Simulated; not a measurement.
Crystal: LaSi3Ir.

```
Ir La Si
1.0
    -2.13900    2.13900    4.91500
     2.13900   -2.13900    4.91500
     2.13900    2.13900   -4.91500
Ir La Si
1 1 3
Cartesian
  0.0000 0.0000 6.4416
  0.0000 0.0000 0.0000
  0.0000 0.0000 4.0421
  2.1390 0.0000 2.5705
  0.0000 2.1390 2.5705
```

```yaml
Program: an electronic-structure code
Task: relaxation of cell and atoms
Functional: RPBE
Potentials_or_basis: built-in PAW
Cutoff: "420 eV (not typed: the program's choice for these potentials)"
k_mesh: 9 × 9 × 9
Occupations: fermi-dirac, width 0.05 eV
Spin: no spin polarisation
```

At the start: volume 17.99 Å³/atom.

Problem. How do energy, volume and symmetry change on relaxing?

Solution. It ends after 6 steps and the volume is 18.58 Å³/atom (+3.3 %); space group I4mm (No. 107, to 0.05 Å).

Step by step:
| step | energy change (eV) | largest force (eV/Å) | volume (Å³) |
| --- | --- | --- | --- |
| 1 | 0.0000 | 0.4354 | 89.95 |
| 2 | -0.0390 | 0.1580 | 93.83 |
| 3 | -0.0439 | 0.0544 | 93.00 |
| 4 | -0.0443 | 0.0299 | 92.88 |
| 5 | -0.0444 | 0.0045 | 92.92 |
| 6 | -0.0449 | 0.0044 | 92.92 |

Final structure:
```xyz
5
Lattice="-2.1610 2.1610 4.9741 2.1610 -2.1610 4.9741 2.1610 2.1610 -4.9741" Properties=species:S:1:pos:R:3 pbc="T T T"
Ir    0.0000    0.0000    6.5089
La    0.0000    0.0000   -0.0145
Si    0.0000    0.0000    4.1025
Si    2.1610    0.0000    2.6078
Si    0.0000    2.1610    2.6078
```

Caveat: the plane-wave basis is chosen anew once the cell has moved, so the energies of steps on either side of that aren't comparable; the PAW data sets come from PBE, with cores solved anew for the run's functional, which leaves a small shift of forces and pressure.

Cost: the RPBE cell relaxation behind this (5 atoms in its input) needed 30 s of wall time on 2 threads of Intel Xeon 6975P-C (Granite Rapids), with a peak memory of 0.57 GiB. Command: `dft run input.yaml --threads 2 --pin off --max-ram 5632MiB --backend cpu --events-out ev --progress --plain --runs-dir out`. The host was shared with other jobs. The program was a development build.
